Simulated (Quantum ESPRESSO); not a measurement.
# LaSi3Ru (I4mm) in Quantum ESPRESSO: single point with PBEsol

Aim: the single point of LaSi3Ru with PBEsol.

Program: Quantum ESPRESSO 7.5. These are calculated values, not measurements. Logs are shortened: lines on timing, memory, paths and dates and some standing lists are left out, and cuts for length are marked.

**1. The structure**

It takes space group I4mm (No. 107, tetragonal). The conventional cell has a = 4.265 Å, b = 4.265 Å, c = 9.964 Å, α = 90.00°, β = 90.00°, γ = 90.00°. La (site symmetry 4mm) has 12 Si at 3.12 to 3.37 Å and 5 Ru at 3.39 to 3.42 Å as nearest neighbours. Ru (site symmetry 4mm) is surrounded by 5 Si at 2.37 to 2.38 Å. Si (site symmetry 2mm) is surrounded by 2 Ru at 2.38 Å and 2 Si at 2.65 Å. Around Si (site symmetry 4mm) lie 1 Ru at 2.37 Å and 4 Si at 2.65 Å.

The cell is a database's computed one.

**2. Single point, PBEsol**

The input, pw.in:

```
&CONTROL
  calculation = 'scf'
  prefix = 'pwscf'
  outdir = './tmp'
  pseudo_dir = './pseudo'
  tprnfor = .true.
  tstress = .true.
  disk_io = 'nowf'
/
&SYSTEM
  ibrav = 0
  A = 5.82406257
  nat = 5
  ntyp = 3
  ecutwfc = 60
  ecutrho = 440
  nbnd = 28
  input_dft = 'pbesol'
  occupations = 'smearing'
  smearing = 'fd'
  degauss = 0.00367493
/
&ELECTRONS
  conv_thr = 1d-09
  electron_maxstep = 120
  mixing_beta = 0.5
/
ATOMIC_SPECIES
La   138.9055 La.paw.z_11.atompaw.wentzcovitch.v1.2.upf
Ru   101.0700 Ru_ONCV_PBE-1.0.oncvpsp.upf
Si    28.0850 Si.pbe-n-rrkjus_psl.1.0.0.UPF
CELL_PARAMETERS alat
  -0.3661926077    0.3661926077    0.8554565735
   0.3661926077   -0.3661926077    0.8554565735
   0.3661926077    0.3661926077   -0.8554565735
ATOMIC_POSITIONS alat
La     0.0000000000    0.0000000000    1.7097047462
Ru     0.0000000000    0.0000000000    1.1217607352
Si     0.0000000000    0.3661926077    0.4459746964
Si     0.3661926077    0.0000000000    0.4459746964
Si     0.0000000000    0.0000000000    0.7146955229
K_POINTS automatic
9 9 9 0 0 0
```

Potentials or basis: SSSP 1.3 efficiency PBE.

On the command line:

```console
> OMP_NUM_THREADS=1 mpirun -n 2 pw.x -nk 2 -in pw.in > pw.out
```

pw.out:

```text
This program is part of the open-source Quantum ESPRESSO suite
     for quantum simulation of materials; please cite
         "P. Giannozzi et al., J. Phys.:Condens. Matter 21 395502 (2009);
         "P. Giannozzi et al., J. Phys.:Condens. Matter 29 465901 (2017);
         "P. Giannozzi et al., J. Chem. Phys. 152 154105 (2020);
     in publications or presentations arising from this work. More details at

     file La.paw.z_11.atompaw.wentzcovitch.v1.2.upf: wavefunction(s)  6S 0P 5D 0D 4F 0F renormalized

     IMPORTANT: XC functional enforced from input :
     Exchange-correlation= PBESOL
                           (   1   4  10   8   0   0   0)
     Any further DFT definition will be discarded
     Please, verify this is what you really want

     Message from routine setup:
[... 7 lines left out ...]
     --------------------
     sticks:   dense  smooth     PW     G-vecs:    dense   smooth      PW
     Sum        3757    2047    611                95319    38315    6361

     Using Slab Decomposition

     bravais-lattice index     =            0
     lattice parameter (alat)  =      11.0059  a.u.
     unit-cell volume          =     611.7188 (a.u.)^3
     number of atoms/cell      =            5
     number of atomic types    =            3
     number of electrons       =        39.00
     number of Kohn-Sham states=           28
     kinetic-energy cutoff     =      60.0000  Ry
     charge density cutoff     =     440.0000  Ry
     scf convergence threshold =      1.0E-09
     mixing beta               =       0.5000
     number of iterations used =            8  plain     mixing
     Exchange-correlation= PBESOL
                           (   1   4  10   8   0   0   0)

     celldm(1)=  11.005883  celldm(2)=   0.000000  celldm(3)=   0.000000
     celldm(4)=   0.000000  celldm(5)=   0.000000  celldm(6)=   0.000000

     crystal axes: (cart. coord. in units of alat)
               a(1) = (  -0.366193   0.366193   0.855457 )
               a(2) = (   0.366193  -0.366193   0.855457 )
               a(3) = (   0.366193   0.366193  -0.855457 )

     reciprocal axes: (cart. coord. in units 2 pi/alat)
               b(1) = ( -0.000000  1.365402  0.584483 )
               b(2) = (  1.365402 -0.000000  0.584483 )
               b(3) = (  1.365402  1.365402  0.000000 )

     PseudoPot. # 1 for La read from file:
     La.paw.z_11.atompaw.wentzcovitch.v1.2.upf
     Pseudo is Projector augmented-wave + core cor, Zval = 11.0
     Generated using ATOMPAW code
     Shape of augmentation charge: BESSEL
     Using radial grid of 1101 points,  8 beta functions with:
                l(1) =   0
                l(2) =   0
                l(3) =   1
                l(4) =   1
                l(5) =   2
                l(6) =   2
                l(7) =   3
                l(8) =   3
     Q(r) pseudized with 0 coefficients

     PseudoPot. # 2 for Ru read from file:
     Ru_ONCV_PBE-1.0.oncvpsp.upf
     Pseudo is Norm-conserving, Zval = 16.0
     Generated using ONCVPSP code by D. R. Hamann
     Using radial grid of 1458 points,  6 beta functions with:
                l(1) =   0
                l(2) =   0
                l(3) =   1
                l(4) =   1
                l(5) =   2
                l(6) =   2

     PseudoPot. # 3 for Si read from file:
     Si.pbe-n-rrkjus_psl.1.0.0.UPF
     Pseudo is Ultrasoft + core correction, Zval =  4.0
     Generated using "atomic" code by A. Dal Corso  v.5.1
     Using radial grid of 1141 points,  6 beta functions with:
                l(1) =   0
                l(2) =   0
                l(3) =   1
                l(4) =   1
                l(5) =   2
                l(6) =   2
     Q(r) pseudized with 0 coefficients

     atomic species   valence    mass     pseudopotential
     La               11.00   138.90550     La( 1.00)
     Ru               16.00   101.07000     Ru( 1.00)
     Si                4.00    28.08500     Si( 1.00)

      8 Sym. Ops. (no inversion) found

   Cartesian axes

     site n.     atom                  positions (alat units)
         1        La     tau(   1) = (   0.0000000   0.0000000   1.7097047  )
         2        Ru     tau(   2) = (   0.0000000   0.0000000   1.1217607  )
         3        Si     tau(   3) = (   0.0000000   0.3661926   0.4459747  )
         4        Si     tau(   4) = (   0.3661926   0.0000000   0.4459747  )
         5        Si     tau(   5) = (   0.0000000   0.0000000   0.7146955  )

     number of k points=    75  Fermi-Dirac smearing, width (Ry)=  0.0037
                       cart. coord. in units 2pi/alat
        k(    1) = (   0.0000000   0.0000000   0.0000000), wk =   0.0027435
        k(    2) = (   0.1517113   0.1517113   0.0000000), wk =   0.0109739
        k(    3) = (   0.3034226   0.3034226   0.0000000), wk =   0.0109739
        k(    4) = (   0.4551339   0.4551339   0.0000000), wk =   0.0109739
        k(    5) = (   0.6068452   0.6068452   0.0000000), wk =   0.0109739
        k(    6) = (   0.1517113  -0.0000000   0.0649426), wk =   0.0219479
[... 67 lines left out ...]
        k(   74) = (   0.0000000   0.0000000   0.5195406), wk =   0.0054870
        k(   75) = (  -0.0000000   1.2136904  -0.0000000), wk =   0.0109739

     Dense  grid:    95319 G-vectors     FFT dimensions: (  75,  75,  75)

     Smooth grid:    38315 G-vectors     FFT dimensions: (  60,  60,  60)

     Initial potential from superposition of free atoms

     starting charge      38.9892, renormalised to      39.0000

     negative rho (up, down):  5.005E-05 0.000E+00
     Starting wfcs are   54 randomized atomic wfcs
     Checking if some PAW data can be deallocated...

     Self-consistent Calculation

     iteration #  1     ecut=    60.00 Ry     beta= 0.50
     Davidson diagonalization with overlap
     ethr =  1.00E-02,  avg # of iterations =  2.0

     negative rho (up, down):  1.261E-04 0.000E+00
[... 37 lines left out ...]
     total energy              =    -674.40930021 Ry
     estimated scf accuracy    <       0.00066754 Ry

     iteration #  6     ecut=    60.00 Ry     beta= 0.50
     Davidson diagonalization with overlap
     c_bands:  1 eigenvalues not converged
     c_bands:  2 eigenvalues not converged
     c_bands:  1 eigenvalues not converged
     ethr =  1.71E-06,  avg # of iterations = 11.7

     negative rho (up, down):  8.439E-05 0.000E+00

     total energy              =    -674.40949088 Ry
     estimated scf accuracy    <       0.00020912 Ry
[... 64 lines left out ...]
     iteration # 14     ecut=    60.00 Ry     beta= 0.50
     Davidson diagonalization with overlap
     ethr =  1.22E-11,  avg # of iterations =  2.0

     negative rho (up, down):  7.951E-05 0.000E+00

     End of self-consistent calculation

          k = 0.0000 0.0000 0.0000 (  4811 PWs)   bands (ev):

   -59.4556 -29.4455 -29.4455 -29.4411 -19.3754  -3.3310  -3.0849  -3.0849
     1.4869   6.4333   6.7329   8.2475   8.2475   9.4079   9.8248  10.6655
    10.8983  11.8370  11.8370  13.2175  13.2175  14.3158  14.9692  15.1436
    15.2760  15.2760  15.5502  15.6941
[... 185 lines left out ...]
   -59.4554 -29.4493 -29.4493 -29.4401 -19.3414  -3.4002  -3.3758  -3.2495
     3.9607   4.7538   5.1837   7.6221   8.7414   9.9727  10.0606  10.6098
    10.7308  10.8738  11.2333  11.6503  14.7846  15.0021  15.2124  15.3746
    15.4379  15.4489  15.5176  15.9460

          k =-0.0000-0.0000 0.1299 (  4783 PWs)   bands (ev):

   -59.4556 -29.4455 -29.4455 -29.4411 -19.3751  -3.3521  -3.0854  -3.0854
     1.5783   6.2628   6.6888   8.2927   8.2927   9.3796   9.9504  10.6763
    11.1355  11.6761  11.6761  13.4071  13.4071  14.1955  14.9310  15.1243
    15.2367  15.2367  15.5590  15.6645
[... 38 lines left out ...]
   -59.4554 -29.4494 -29.4484 -29.4403 -19.3448  -3.4157  -3.3196  -3.2587
     3.6553   4.7583   5.5117   7.7878   8.9600   9.5855   9.9477  10.5640
    10.7694  11.0501  11.3634  12.0498  14.3842  15.0169  15.1617  15.1954
    15.4067  15.4557  15.5433  15.8165

          k =-0.0000-0.3034 0.2598 (  4799 PWs)   bands (ev):

   -59.4555 -29.4473 -29.4454 -29.4410 -19.3669  -3.3784  -3.2548  -3.0709
     2.2049   5.5618   6.3907   8.5239   8.5365   9.2897  10.2579  10.6451
    10.9974  11.3236  12.0379  12.9580  13.3686  14.0368  15.0242  15.1019
    15.3581  15.3906  15.5671  15.7147
[... 136 lines left out ...]
   -59.4556 -29.4455 -29.4455 -29.4412 -19.3744  -3.4037  -3.0869  -3.0869
     1.8220   5.8771   6.5865   8.4148   8.4148   9.2344  10.2795  10.7042
    11.3691  11.3691  11.7642  13.7266  13.7266  14.0177  14.7981  15.0713
    15.1469  15.1469  15.5715  15.5887

          k =-0.0000-0.1517 0.3247 (  4791 PWs)   bands (ev):

   -59.4556 -29.4460 -29.4455 -29.4412 -19.3719  -3.4215  -3.1385  -3.0832
     2.0656   5.7156   6.3719   8.4896   8.5281   9.1410  10.5685  10.5765
    11.0290  11.2040  12.4188  13.5442  13.7484  13.9268  14.7488  14.9553
    15.2605  15.2880  15.5318  15.6095
[... 66 lines left out ...]
   -59.4555 -29.4486 -29.4471 -29.4406 -19.3535  -3.3798  -3.3296  -3.2104
     3.1112   5.1442   5.9367   8.1309   9.0316   9.1864   9.4261  10.2033
    10.7139  11.8841  12.4325  12.4889  13.9740  14.2781  15.0515  15.1706
    15.2943  15.4688  15.5281  15.6662

          k =-0.0000-0.0000 0.3897 (  4787 PWs)   bands (ev):

   -59.4556 -29.4455 -29.4455 -29.4413 -19.3735  -3.4593  -3.0886  -3.0886
     2.1297   5.4753   6.4831   8.5708   8.5708   9.0083  10.6905  10.7369
    11.0915  11.0915  12.4678  13.8185  13.8185  14.0725  14.5565  15.0039
    15.1926  15.1927  15.5098  15.5723
[... 45 lines left out ...]
   -59.4556 -29.4460 -29.4455 -29.4413 -19.3709  -3.4822  -3.1407  -3.0852
     2.4469   5.2873   6.2875   8.5641   8.7582   8.9552  10.5006  10.5598
    10.8413  11.2578  13.0934  13.6436  13.8904  14.3938  14.6370  14.9673
    15.2887  15.3745  15.4000  15.5678

     the Fermi energy is    12.6566 ev

!    total energy              =    -674.40953976 Ry
     estimated scf accuracy    <          1.3E-10 Ry
     smearing contrib. (-TS)   =      -0.00111505 Ry
     internal energy E=F+TS    =    -674.40842471 Ry

     The total energy is F=E-TS. E is the sum of the following terms:
     one-electron contribution =     -95.48119170 Ry
     hartree contribution      =      67.66093133 Ry
     xc contribution           =     -51.21835384 Ry
     ewald contribution        =    -208.15046596 Ry
     one-center paw contrib.   =    -387.21934455 Ry

     convergence has been achieved in  14 iterations

     negative rho (up, down):  7.951E-05 0.000E+00

     Forces acting on atoms (cartesian axes, Ry/au):

     atom    1 type  1   force =     0.00000000    0.00000000   -0.00000058
     atom    2 type  2   force =     0.00000000    0.00000000    0.00017453
     atom    3 type  3   force =    -0.00000000    0.00000000   -0.00237011
     atom    4 type  3   force =     0.00000000    0.00000000   -0.00237011
     atom    5 type  3   force =    -0.00000000   -0.00000000    0.00456627

     Total force =     0.005667     Total SCF correction =     0.000012

     Computing stress (Cartesian axis) and pressure

     negative rho (up, down):  7.951E-05 0.000E+00
          total   stress  (Ry/bohr**3)                   (kbar)     P=      -28.33
  -0.00019266   0.00000000   0.00000000          -28.34        0.00        0.00
   0.00000000  -0.00019266  -0.00000000            0.00      -28.34       -0.00
   0.00000000   0.00000000  -0.00019234            0.00        0.00      -28.29

=------------------------------------------------------------------------------=
   JOB DONE.
=------------------------------------------------------------------------------=
```

It took 11 min on 2 MPI ranks of Intel Xeon at 2.50GHz (Skylake/Cascade Lake), shared host; peak memory 1.2 GiB.

What came out:

| Item | Value |
| --- | --- |
| Free energy | -9175.8092 eV |
| Pressure | -2.8 GPa |
| Largest force | 0.117 eV/Å |
| Band gap on the k mesh | none (metal or under the smearing width) |

Forces in eV/Å, atoms in the order of the input:
```
La   0.000  0.000  0.000
Ru   0.000  0.000  0.004
Si   0.000  0.000 -0.061
Si   0.000  0.000 -0.061
Si   0.000  0.000  0.117
```

Levels at points of the mesh, in eV from the Fermi level:
| k point | band 17 | band 18 | band 19 | band 20 | band 21 | band 22 | band 23 | band 24 |
| --- | --- | --- | --- | --- | --- | --- | --- | --- |
| (0.00, 0.00, 0.00) | -1.76 | -0.82 | -0.82 | 0.56 | 0.56 | 1.66 | 2.31 | 2.49 |

Caveat: the potentials were made for another functional, which shifts forces and pressure. The run has no spin-orbit coupling, so splittings on La are missing.
